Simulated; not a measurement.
Space group I4/mmm (No. 139). a = 3.970 Å, b = 3.970 Å, c = 9.549 Å, α = 90.00°, β = 90.00°, γ = 90.00°
| atom | site | symmetry | x | y | z |
| --- | --- | --- | --- | --- | --- |
| Y | 2a | 4/mmm | 0.0000 | 0.0000 | 0.0000 |
| Si | 4e | 4mm | 0.0000 | 0.0000 | 0.3730 |
| Ni | 4d | -4m2 | 0.0000 | 0.5000 | 0.2500 |

Equation of state of this YSi2Ni2 structure (not necessarily the ground state), with shape and atoms relaxed at each volume where symmetry leaves them free. It has no gap at any of these volumes. Method: DFT PBE, scalar-relativistic, plane waves, PAW.

Plane waves to 420 eV, a k mesh through Γ of 12×12×12 on the computed 5-atom cell and Gaussian smearing (0.10 eV); no spin polarisation.

```tsv
V (Å³/atom)	E − E(largest V) (meV/atom)	P (GPa)
13.244	61.98	23.00
13.695	7.63	15.78
14.147	-27.93	9.64
14.598	-47.53	4.43
15.050	-53.59	0.00
15.501	-48.14	-3.76
15.953	-32.92	-6.95
16.555	0.00	-10.44
```

**Question.** Fit a third-order Birch–Murnaghan equation to E(V).

**Answer.** V0 = 15.05 Å³/atom, B0 = 136 GPa, B0' = 4.4.

Spin polarisation was left out, and a magnetic state may lie lower.

Wall-clock times with 5 atoms in the input, where recorded: PBE fixed-volume relaxation (7 runs), 84 s to 1.9 min each on one thread (processor not recorded); PBE cell relaxation, 3.6 min on one thread of Arm Neoverse V1. Each time covers all that its run computed. Some hosts were shared, and the program was a development build.
